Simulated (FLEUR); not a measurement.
# HfN (Fm-3m) in FLEUR: a series of runs

One crystal, HfN, is run at these levels: BLYP; tasks: band structure, equation of state.

Program: FLEUR MaX-R8.1 (later development tree). These are calculated values, not measurements. Logs are shortened: lines on timing, memory, paths and dates and some standing lists are left out, and cuts for length are marked.

**1. The crystal as given**

The structure is cubic, space group Fm-3m (No. 225). The conventional cell has a = 4.512 Å, b = 4.512 Å, c = 4.512 Å, α = 90.00°, β = 90.00°, γ = 90.00°. Hf (site symmetry m-3m) is surrounded by 6 N at 2.26 Å. Around N (site symmetry m-3m) lie 6 Hf at 2.26 Å.

**2. Band structure, BLYP**

inp.xml

```xml
<?xml version="1.0" encoding="UTF-8" standalone="no"?>
<fleurInput fleurInputVersion="0.39">
   <comment>
      HfN                                                                                                 
   </comment>
   <calculationSetup>
      <cutoffs Kmax="4.77" Gmax="14.8" GmaxXC="14.8" numbands="0"/>
      <scfLoop itmax="60" minDistance="0.00001" maxIterBroyd="15" imix="Anderson" alpha="0.05" precondParam="0.0" spinf="2.0" sdNocoIR="T"/>
      <coreElectrons ctail="T" frcor="F" kcrel="0" coretail_lmax="0"/>
      <xcFunctional name="LibXC" relativisticCorrections="F">
         <LibXCName exchange="gga_x_b88" correlation="gga_c_lyp"/>
      </xcFunctional>
      <magnetism jspins="1"/>
      <soc l_soc="F" theta="0.0" phi="0.0" spav="F"/>
      <expertModes spex="0" secvar="F"/>
      <geometryOptimization l_f="F" forcealpha="1.0" forcemix="BFGS" epsdisp="0.00001" epsforce="0.00001"/>
      <ldaU l_linMix="F" mixParam="0.05" spinf="1.0"/>
   </calculationSetup>
   <cell>
      <bzIntegration valenceElectrons="31.0" mode="hist" fermiSmearingEnergy="0.00183747">
         <kPointListSelection listName="default-1"/>
         <!-- k-points included here -->
         <xi:include xmlns:xi="http://www.w3.org/2001/XInclude" href="kpts.xml"> </xi:include>
      </bzIntegration>
[... 31 lines left out ...]
            <valenceConfig>(2s1/2) (2p1/2) (2p3/2)</valenceConfig>
            <stateOccupation state="(2p1/2)" spinUp="0.500000" spinDown="0.500000"/>
            <stateOccupation state="(2p3/2)" spinUp="1.000000" spinDown="1.000000"/>
         </electronConfig>
         <energyParameters s="2" p="2" d="3" f="4"/>
         <lo type="SCLO" l="0" n="2" eDeriv="2"/>
         <lo type="SCLO" l="1" n="2" eDeriv="2"/>
         <lo type="SCLO" l="2" n="3" eDeriv="2"/>
      </species>
   </atomSpecies>
   <atomGroups>
      <atomGroup species="Hafnium (Hf)">
         <relPos label="                   1">.0000000000 .0000000000 .0000000000</relPos>
         <force calculate="T" relaxXYZ="TTT"/>
      </atomGroup>
      <atomGroup species="Nitrogen (N)">
         <relPos label="                   2">1.000/2.000 1.000/2.000 1.000/2.000</relPos>
         <force calculate="T" relaxXYZ="TTT"/>
      </atomGroup>
   </atomGroups>
   <output dos="F" band="F" slice="F">
      <checks vchk="F" cdinf="F"/>
      <bandDOS minEnergy="-.5*Htr" maxEnergy="0.5*Htr" sigma="0.015" storeEVData="T"/>
      <vacuumDOS vacdos="F" integ="F" star="F" nstars="0" locx1="0.0" locy1="0.0" locx2="0.0" locy2="0.0" nstm="0" tworkf="0.0"/>
      <unfoldingBand unfoldBand="F" supercellX="1" supercellY="1" supercellZ="1"/>
      <plotting iplot="0" polar="F">
         <plot TwoD="T" vec1="  1.0  0.0  0.0" vec2="  0.0  1.0  0.0" vec3="  0.0  0.0  1.0" zero="  0.0  0.0  0.0" file="plot"/>
      </plotting>
      <chargeDensitySlicing numkpt="0" minEigenval="0.0" maxEigenval="0.0" nnne="0" pallst="F"/>
      <specialOutput eonly="F"/>
      <moessbauerParams electricFieldGradient="T" isomerShift="T" coreHyperfine="T" valenceHyperfine="T"/>
      <magneticCircularDichroism mcd="F" energyLo="-10.0" energyUp="0.0"/>
   </output>
  <!-- We include the file relax.xml here to enable relaxations (see documentation) -->
  <xi:include xmlns:xi="http://www.w3.org/2001/XInclude" href="relax.xml"> <xi:fallback/> </xi:include>
</fleurInput>
```

crystal.txt

```
HfN
&input cartesian=F /
0.0000000000  2.2560000000  2.2560000000
2.2560000000  0.0000000000  2.2560000000
2.2560000000  2.2560000000  0.0000000000
1.8897261246
1.0 1.0 1.0

2
72 0.0000000000  0.0000000000  0.0000000000
7 0.5000000000  0.5000000000  0.5000000000

&kpt div1=10 div2=10 div3=10 gamma=T /
```

inp.xml (bands)

```
<?xml version="1.0" encoding="UTF-8" standalone="no"?>
<fleurInput fleurInputVersion="0.39">
   <comment>
      HfN                                                                                                 
   </comment>
   <calculationSetup>
      <cutoffs Kmax="4.77" Gmax="14.8" GmaxXC="14.8" numbands="0"/>
      <scfLoop itmax="60" minDistance="0.00001" maxIterBroyd="15" imix="Anderson" alpha="0.05" precondParam="0.0" spinf="2.0" sdNocoIR="T"/>
      <coreElectrons ctail="T" frcor="F" kcrel="0" coretail_lmax="0"/>
      <xcFunctional name="LibXC" relativisticCorrections="F">
         <LibXCName exchange="gga_x_b88" correlation="gga_c_lyp"/>
      </xcFunctional>
      <magnetism jspins="1"/>
      <soc l_soc="F" theta="0.0" phi="0.0" spav="F"/>
      <expertModes spex="0" secvar="F"/>
      <geometryOptimization l_f="F" forcealpha="1.0" forcemix="BFGS" epsdisp="0.00001" epsforce="0.00001"/>
      <ldaU l_linMix="F" mixParam="0.05" spinf="1.0"/>
   </calculationSetup>
   <cell>
      <bzIntegration valenceElectrons="31.0" mode="hist" fermiSmearingEnergy="0.00183747">
         <kPointListSelection listName="path-1"/>
         <!-- k-points included here -->
         <xi:include xmlns:xi="http://www.w3.org/2001/XInclude" href="kpts.xml"> </xi:include>
      </bzIntegration>
      <!-- symmetry operations included here -->
[... 32 lines left out ...]
            <stateOccupation state="(2p3/2)" spinUp="1.000000" spinDown="1.000000"/>
         </electronConfig>
         <energyParameters s="2" p="2" d="3" f="4"/>
         <lo type="SCLO" l="0" n="2" eDeriv="2"/>
         <lo type="SCLO" l="1" n="2" eDeriv="2"/>
         <lo type="SCLO" l="2" n="3" eDeriv="2"/>
      </species>
   </atomSpecies>
   <atomGroups>
      <atomGroup species="Hafnium (Hf)">
         <relPos label="                   1">.0000000000 .0000000000 .0000000000</relPos>
         <force calculate="T" relaxXYZ="TTT"/>
      </atomGroup>
      <atomGroup species="Nitrogen (N)">
         <relPos label="                   2">1.000/2.000 1.000/2.000 1.000/2.000</relPos>
         <force calculate="T" relaxXYZ="TTT"/>
      </atomGroup>
   </atomGroups>
   <output dos="F" band="T" slice="F">
      <checks vchk="F" cdinf="F"/>
      <bandDOS minEnergy="-.5*Htr" maxEnergy="0.5*Htr" sigma="0.015" storeEVData="T"/>
      <vacuumDOS vacdos="F" integ="F" star="F" nstars="0" locx1="0.0" locy1="0.0" locx2="0.0" locy2="0.0" nstm="0" tworkf="0.0"/>
      <unfoldingBand unfoldBand="F" supercellX="1" supercellY="1" supercellZ="1"/>
      <plotting iplot="0" polar="F">
         <plot TwoD="T" vec1="  1.0  0.0  0.0" vec2="  0.0  1.0  0.0" vec3="  0.0  0.0  1.0" zero="  0.0  0.0  0.0" file="plot"/>
      </plotting>
      <chargeDensitySlicing numkpt="0" minEigenval="0.0" maxEigenval="0.0" nnne="0" pallst="F"/>
      <specialOutput eonly="F"/>
      <moessbauerParams electricFieldGradient="T" isomerShift="T" coreHyperfine="T" valenceHyperfine="T"/>
      <magneticCircularDichroism mcd="F" energyLo="-10.0" energyUp="0.0"/>
   </output>
  <!-- We include the file relax.xml here to enable relaxations (see documentation) -->
  <xi:include xmlns:xi="http://www.w3.org/2001/XInclude" href="relax.xml"> <xi:fallback/> </xi:include>
</fleurInput>
```

Potentials or basis: all-electron, FLAPW.

On the command line:

```console
> inpgen -f crystal.txt -profile fastHighL
> # inp.xml edited to the form shown
> fleur_MPI
> fleur_MPI   # second run, on inp.xml (bands)
```

What it wrote:

```text
Welcome to FLEUR        (www.flapw.de)
      MaX-Release 8.1          (www.max-centre.eu)
 func_ids         131         106         131         106
The functional 'Becke 88' is an exchange functional, it belongs to the 'GGA' family and is defined in the reference(s):
[1] A. D. Becke.,  Phys. Rev. A 38, 3098 (1988)
The functional 'Lee, Yang & Parr' is a correlation functional, it belongs to the 'GGA' family and is defined in the reference(s):
[1] C. Lee, W. Yang, and R. G. Parr.,  Phys. Rev. B 37, 785 (1988)
[2] B. Miehlich, A. Savin, H. Stoll, and H. Preuss.,  Chem. Phys. Lett. 157, 200 (1989)
 Using same functional for VXC and EXC

 ========== k-point set info ==========
 Selected k-point list: default-1
 k-point list type: mesh
 10 x 10 x 10
 Number of k points: 47

 ------------Calculation Setup---------------------------
 Number of MPI-tasks      :            1
 Number of PE/node        :            1
 Number of OMP-threads    :            1
 Most efficient MPI parallelization for:
           1          47
 Additional eigenvalue parallelization possible
 Number of basis functions:          352
 Approximate size of matrices (H+S) per k-point:         0.002 GB
 --------------------------------------------------------
 Iteration:     1   Distance:      52.92084172 me/bohr^3
 Iteration:     2   Distance:      48.45434143 me/bohr^3
 Iteration:     3   Distance:      28.28351690 me/bohr^3
 Iteration:     4   Distance:      19.23498920 me/bohr^3
 Iteration:     5   Distance:       6.57129056 me/bohr^3
 Iteration:     6   Distance:       0.52395714 me/bohr^3
 Iteration:     7   Distance:       0.49913426 me/bohr^3
 Iteration:     8   Distance:       0.03766272 me/bohr^3
 Iteration:     9   Distance:       0.02439307 me/bohr^3
 Iteration:    10   Distance:       0.01861623 me/bohr^3
 Iteration:    11   Distance:       0.00260218 me/bohr^3
 Iteration:    12   Distance:       0.00205442 me/bohr^3
 Iteration:    13   Distance:       0.00016985 me/bohr^3
 Iteration:    14   Distance:       0.00024589 me/bohr^3
 Iteration:    15   Distance:       0.00001651 me/bohr^3
 Iteration:    16   Distance:       0.00001354 me/bohr^3
 Iteration:    17   Distance:       0.00000440 me/bohr^3

 ********************************************************************
 Run finished successfully
 Stop message:
   all done
 ********************************************************************
```

Run time: 34 s. Hardware: 1 thread of Arm Neoverse V1, shared host; peak memory 0.07 GiB.

Results:

- Free energy: -412351.7624 eV
- Band gap along the path: none (metal or under the smearing width)
- Valence electrons inside the program's atomic spheres: Hf 23.75; N 3.74 (radii Hf 2.44, N 1.51 bohr)

Levels at the corners of the path, in eV from the Fermi level:
```
point  band 12  band 13  band 14  band 15  band 16  band 17  band 18  band 19
    Γ   -12.70    -3.04    -3.04    -3.04    -0.44    -0.44    -0.44     1.86
    X   -12.73    -5.41    -3.78    -3.71    -3.71     3.94     5.29     5.29
    W   -12.68    -6.20    -5.48    -5.48     1.07     1.07     5.30     5.41
    K   -12.70    -6.34    -5.53    -5.03    -0.85     3.76     4.27     5.90
    Γ   -12.70    -3.04    -3.04    -3.04    -0.44    -0.44    -0.44     1.86
    L   -12.54    -8.88    -6.30    -6.30     3.14     3.52     3.52     4.80
    U   -12.70    -6.34    -5.53    -5.03    -0.85     3.76     4.27     5.90
    W   -12.68    -6.20    -5.48    -5.48     1.07     1.07     5.30     5.41
    L   -12.54    -8.88    -6.30    -6.30     3.14     3.52     3.52     4.80
    K   -12.70    -6.34    -5.53    -5.03    -0.85     3.76     4.27     5.90
    U   -12.70    -6.34    -5.53    -5.03    -0.85     3.76     4.27     5.90
    X   -12.73    -5.41    -3.78    -3.71    -3.71     3.94     5.29     5.29
```

Core levels (eV from the Fermi level):
| atom | levels |
| --- | --- |
| 1 Hf | 1s1/2 -65204.6, 2s1/2 -11140.9, 2p1/2 -10639.8, 2p3/2 -9447.5, 3s1/2 -2535.1, 3p1/2 -2313.2, 3p3/2 -2057.6, 4s1/2 -507.3, 3d3/2 -1682.1, 3d5/2 -1626.4, 4p1/2 -416.4, 4p3/2 -357.9, 4d3/2 -208.6, 4d5/2 -197.9 |
| 2 N | 1s1/2 -378.2 |

Caveat: spin-orbit coupling is left out, which moves the levels of the heavy elements.

**3. Equation of state, BLYP, 10.79 Å³/atom (volume scaled by 0.94)**

Changes to inp.xml since step 2:

```diff
@@ -6,3 +6,3 @@
    <calculationSetup>
-      <cutoffs Kmax="4.77" Gmax="14.8" GmaxXC="14.8" numbands="0"/>
+      <cutoffs Kmax="4.93" Gmax="15.3" GmaxXC="15.3" numbands="0"/>
       <scfLoop itmax="60" minDistance="0.00001" maxIterBroyd="15" imix="Anderson" alpha="0.05" precondParam="0.0" spinf="2.0" sdNocoIR="T"/>
@@ -26,3 +26,3 @@
       <xi:include xmlns:xi="http://www.w3.org/2001/XInclude" href="sym.xml"> </xi:include>
-      <bulkLattice scale="1.0">
+      <bulkLattice scale="0.9795861087">
          <bravaisMatrix>
@@ -36,3 +36,3 @@
       <species name="Hafnium (Hf)" element="Hf" atomicNumber="72">
-         <mtSphere radius="2.44" gridPoints="807" logIncrement="0.016"/>
+         <mtSphere radius="2.37" gridPoints="807" logIncrement="0.016"/>
          <atomicCutoffs lmax="10" lnonsphr="8"/>
@@ -51,3 +51,3 @@
       <species name="Nitrogen (N)" element="N" atomicNumber="7">
-         <mtSphere radius="1.51" gridPoints="499" logIncrement="0.021"/>
+         <mtSphere radius="1.46" gridPoints="499" logIncrement="0.021"/>
          <atomicCutoffs lmax="8" lnonsphr="6"/>
```

Potentials or basis: all-electron, FLAPW.

On the command line:

```console
> inpgen -f crystal.txt -profile fastHighL
> # inp.xml edited to the form shown
> fleur_MPI
```

It took 33 s on 1 thread of Arm Neoverse V1, shared host; peak memory 0.08 GiB.

Results (log left out):

```yaml
Free_energy: -412351.5397 eV
Band_gap_on_the_k_mesh: none (metal or under the smearing width)
Valence_electrons_inside_the_program's_atomic_spheres: Hf 23.64; N 3.61 (radii Hf 2.37, N 1.46 bohr)
```

**4. Equation of state, BLYP, 11.02 Å³/atom (volume scaled by 0.96)**

Changes to inp.xml since step 3:

```diff
@@ -26,3 +26,3 @@
       <xi:include xmlns:xi="http://www.w3.org/2001/XInclude" href="sym.xml"> </xi:include>
-      <bulkLattice scale="0.9795861087">
+      <bulkLattice scale="0.9864848297">
          <bravaisMatrix>
```

On the command line:

```console
> inpgen -f crystal.txt -profile fastHighL
> # inp.xml edited to the form shown
> fleur_MPI
```

Wall time 34 s (1 thread of Arm Neoverse V1, shared host); peak memory 0.09 GiB.

Results (log left out):

| Quantity | Value |
| --- | --- |
| Free energy | -412351.6351 eV |
| Band gap on the k mesh | none (metal or under the smearing width) |
| Valence electrons inside the program's atomic spheres | Hf 23.60; N 3.59 (radii Hf 2.37, N 1.46 bohr) |

**5. Equation of state, BLYP, 11.48 Å³/atom**

Changes to inp.xml since step 4:

```diff
@@ -26,3 +26,3 @@
       <xi:include xmlns:xi="http://www.w3.org/2001/XInclude" href="sym.xml"> </xi:include>
-      <bulkLattice scale="0.9864848297">
+      <bulkLattice scale="1.0000000000">
          <bravaisMatrix>
```

On the command line:

```console
> inpgen -f crystal.txt -profile fastHighL
> # inp.xml edited to the form shown
> fleur_MPI
```

It took 36 s on 1 thread of Arm Neoverse V1, shared host; peak memory 0.09 GiB.

The run converged. Its results:

- Free energy: -412351.7627 eV
- Band gap on the k mesh: none (metal or under the smearing width)
- Valence electrons inside the program's atomic spheres: Hf 23.53; N 3.56 (radii Hf 2.37, N 1.46 bohr)

**6. Equation of state, BLYP, 11.94 Å³/atom (volume scaled by 1.04)**

Changes to inp.xml since step 5:

```diff
@@ -26,3 +26,3 @@
       <xi:include xmlns:xi="http://www.w3.org/2001/XInclude" href="sym.xml"> </xi:include>
-      <bulkLattice scale="1.0000000000">
+      <bulkLattice scale="1.0131594038">
          <bravaisMatrix>
```

Potentials or basis: all-electron, FLAPW.

On the command line:

```console
> inpgen -f crystal.txt -profile fastHighL
> # inp.xml edited to the form shown
> fleur_MPI
```

Run time: 38 s. Hardware: 1 thread of Arm Neoverse V1, shared host; peak memory 0.09 GiB.

It converged, with:

- Free energy: -412351.8184 eV
- Band gap on the k mesh: none (metal or under the smearing width)
- Valence electrons inside the program's atomic spheres: Hf 23.46; N 3.53 (radii Hf 2.37, N 1.46 bohr)

**7. Equation of state, BLYP, 12.17 Å³/atom (volume scaled by 1.06)**

Changes to inp.xml since step 6:

```diff
@@ -26,3 +26,3 @@
       <xi:include xmlns:xi="http://www.w3.org/2001/XInclude" href="sym.xml"> </xi:include>
-      <bulkLattice scale="1.0131594038">
+      <bulkLattice scale="1.0196128224">
          <bravaisMatrix>
```

On the command line:

```console
> inpgen -f crystal.txt -profile fastHighL
> # inp.xml edited to the form shown
> fleur_MPI
```

Run time: 40 s. Hardware: 1 thread of Arm Neoverse V1, shared host; peak memory 0.09 GiB.

Results (log left out):

* Free energy: -412351.8242 eV
* Band gap on the k mesh: none (metal or under the smearing width)
* Valence electrons inside the program's atomic spheres: Hf 23.43; N 3.52 (radii Hf 2.37, N 1.46 bohr)

**8. Equation of state, BLYP**

This step only gathers the single runs of the series.

Results:

* Equilibrium volume: 12.15 Å³/atom (rough: see the caveat)
* Bulk modulus: 242 GPa (rough)

Energy against volume, from the lowest point:
```
volume (Å³/atom)  energy (meV/atom)
          10.793             142.22
          11.023              94.53
          11.482              30.75
          11.941               2.87
          12.171               0.00
```

Caveat: the minimum lies near or beyond the end of the volumes run. Spin-orbit coupling is left out, which matters for the levels of Hf.
